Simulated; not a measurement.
BF3 on a (110) slab of InP (Fm-3m (No. 225)), 4 planes, outer planes InP (top) and InP (bottom), 1 a cell of 42.3 Å², relaxed and still whole (its atoms last):

```xyz
20
Lattice="7.7337 0.0000 0.0000 0.0000 5.4686 0.0000 0.0000 0.0000 25.7803" Properties=species:S:1:pos:R:3 pbc="T T T"
In    1.9334    2.7343    8.0000
In    5.8003    2.7343    8.0000
P     1.9334    0.0000    8.0000
P     5.8003    0.0000    8.0000
In    3.8669    0.0000    9.9334
In    0.0000    0.0000    9.9334
P     3.8669    2.7343    9.9334
P     0.0000    2.7343    9.9334
In    5.7624    2.7344   12.0825
In    1.9204    2.7370   12.0572
P     5.8312   -0.0014   11.9374
P     1.9918    0.0000   11.9127
In    0.0496    0.0211   13.7055
In    3.8960   -0.0025   13.7599
P    -0.0195    2.7410   13.8523
P     3.8264    2.7317   13.8713
B     6.7718    3.1644   16.7577
F     6.1022    4.2775   16.4622
F     8.0257    3.2538   17.1822
F     6.1343    2.0018   16.7996
```

Computed with DFT PBE+D3(BJ), scalar-relativistic, plane waves, PAW. Cutoff 420 eV; k points 3×4×1 on the computed 20-atom cell (Γ-centred); Gaussian smearing, width 0.10 eV; no spin polarisation. A dipole correction removes the field between periodic images along c.

It binds with 0.27 eV a molecule against the clean slab and the free molecule (no zero-point or thermal terms); its shortest contact is B–P 3.08 Å. Take first-order desorption with no barrier to adsorption, no reaction on the face and an assumed prefactor of 10^13 s⁻¹.

Q: How long does a molecule stay at 400 K?

A: τ = ν⁻¹·exp(E/k_BT) with k_BT = 0.0345 eV: E/k_BT = 7.8, so τ ≈ 3×10^-10 s. At about one hit a site a second (10⁻⁶ mbar) the coverage is near τ × 1 s⁻¹, so a layer needs more than atmospheric pressure.

Q: Where does its peak lie in a desorption experiment heated at 5 K/s?

A: The peak obeys E/(k_B·T_p²) = (ν/β)·exp(−E/k_BT_p). Solving gives T_p ≈ 106 K (E/k_BT_p = 29.6). An error of 0.1 eV in E moves it by about 39 K, and larger molecules have larger prefactors, which lowers it.

Q: Is this physisorption or chemisorption?

A: The tightest contact, B–P 3.08 Å, is 1.61 times the sum of covalent radii, and deformation and lateral interaction add up to +0.03 eV; under 0.01 e cross the plane between them. This is physisorption.

The clean reference is an ideal cut relaxed in this small cell. Real faces with dangling bonds reconstruct or are passivated, and a lower clean face would weaken the binding, shorten τ and lower T_p.

Spin polarisation was left out, and a magnetic state may lie lower.

The reference crystal is the rock-salt form of InP, which isn't its usual structure.

Wall-clock times, where recorded: PBE+D3(BJ) cell relaxation (2 atoms), 4.3 s; PBE+D3(BJ) single point (3 runs, 4 to 20 atoms), 4.1 to 26 s each; PBE+D3(BJ) relaxation (5 runs, 4 to 20 atoms), 15 s to 17 min each. They ran on 4 threads of Arm Neoverse V1 or Intel Xeon Platinum 8559C (Emerald Rapids). Launch command of the longest: `dft run input.yaml --threads 4 --pin off --max-ram 10240MiB --backend cpu --events-out ev --progress --plain --runs-dir out`. This isn't a like-for-like benchmark. The hosts were shared, and the program was a development build.
